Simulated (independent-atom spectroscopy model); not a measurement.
Calculated for a thin film: kinematic factor at the mean atomic weight, Rutherford cross section in the laboratory frame with L'Ecuyer screening, area = atoms × cross section. Energy loss, isotope splitting and nuclear resonances are left out, resolution is ideal, and atoms about as light as the ion give no peak. Conditions: 3 MeV ⁷Li ions, scattering angle 120°.

**Question.** Which composition gives this spectrum?

| energy (keV) | relative intensity |
| --- | --- |
| 722 | 13.1 |
| 2040 | 100.0 |

In this model the signal per atom, relative to the largest, is 0.0817 for the peak at 722, 1.00 for the peak at 2040.

A. Mn₂O₅
B. MnO
C. Mn₅O₈
D. Mn₁₀O₉

**Answer.** C. Assignments: 722 O, 2040 Mn. Intensity over signal per atom gives O 13.1/0.0817 ≈ 160, Mn 100.0/1.00 ≈ 100, in the ratio 8 : 5.
